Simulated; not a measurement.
**KBiS₂ in the NaFeO2-type structure**

Computed with an electronic-structure code (plane waves, PAW, 420 eV cutoff): PBEsol, scalar-relativistic, no spin polarisation, 10×10×10 k-mesh, Gaussian smearing of 0.05 eV; PAW files: the program's generated set soft_2.

```
K Bi S
1.0
     2.04459    1.18044    7.33824
    -2.04459    1.18044    7.33824
     0.00000   -2.36089    7.33824
K Bi S
1 1 2
Cartesian
  0.0000 0.0000 11.0074
  0.0000 0.0000 0.0000
  0.0000 0.0000 5.7715
  0.0000 0.0000 16.2432
```

The start was a prototype's sites filled with these elements; the Crystallography Open Database holds the compound in this structure.

The run above is the reference. 

| keys changed | outcome | ΔE (meV/atom) | P (GPa) | gap on the mesh (eV) | cell moment (μB) | largest force component (eV/Å) | SCF iterations | rough core-seconds | new warnings |
| --- | --- | --- | --- | --- | --- | --- | --- | --- | --- |
| none (reference) | converged | 0.0 | 0.0 | 1.41 | – | 0.001 | – | – | – |
| basis.ecutrho_ratio: 4 → 12 | converged | 0.0 | 0.0 | 1.41 | – | 0.001 | 6 | 40 | – |
| scf.lower_state_search: "off"; scf.algorithm: "direct_min" | converged | 0.0 | 0.0 | 1.41 | – | 0.001 | 7 | 100 | – |

These changes also left energy (to 0.1 meV/atom), pressure, gap, moment and forces as in the reference: scf.algorithm: "direct_min".

ΔE is the energy with the smearing extrapolated to zero. It is left out where the change alters the Hamiltonian or the spin treatment. The varied runs start from atomic densities (corrected by the program's trained start where that serves), with the default search for lower states unless a row changes it.

(1) What happens with these changes: hamiltonian.xc: "pbesol" → "pbe"?

Answer:

(1) outcome converged, P (GPa) 2.3, gap on the mesh (eV) 1.51, largest force component (eV/Å) 0.141, SCF iterations 6, rough core-seconds 40.

Changing scf.algorithm only steers the path to self-consistency, so the energy stays within 0.5 meV/atom.

1 further run (cut off, refused for memory, with changed atoms or starts, or in doubt) is left out.

Of the reference: Semilocal functionals underestimate band gaps, commonly by a third or more. These numbers lack spin–orbit coupling.

Hardware used for the timed runs behind this: 4 threads of Arm Neoverse N1. The hosts were shared with other jobs. The program was a development build.
